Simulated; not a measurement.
## Mg2Ge: equation of state with LDA

Crystal: Mg2Ge.

```
CELL_PARAMETERS angstrom
0.00000 3.18900 3.18900
3.18900 0.00000 3.18900
3.18900 3.18900 0.00000
ATOMIC_POSITIONS crystal
Ge 0.00000 0.00000 0.00000
Mg 0.75000 0.75000 0.75000
Mg 0.25000 0.25000 0.25000
```

| Item | Value |
| --- | --- |
| Program | unnamed code |
| Task | equation of state |
| Functional | LDA |
| Potentials or basis | all-electron LAPW, scalar-relativistic |
| Basis error allowed | 0.002 eV/atom |
| k mesh | 7 × 7 × 7 |
| Occupations | fermi-dirac, width 0.05 eV |
| Spin | no spin polarisation |

The equilibrium volume is 20.69 Å³/atom. The bulk modulus is 56 GPa. The pressure derivative of the bulk modulus is 4.1.

Energy against volume, from the lowest point:
```
volume (Å³/atom)  energy (meV/atom)
          20.324               1.19
          20.756               0.00
          21.188               1.96
          21.621               6.74
          22.053              14.01
          22.486              23.58
          22.918              35.21
```

All runs of the series together: 12 s on 2 threads of Intel(R) Xeon(R) 6975P-C (Granite Rapids) (shared host).

LDA usually gives volumes a few per cent too small. Zero-point motion and thermal expansion aren't in these numbers.
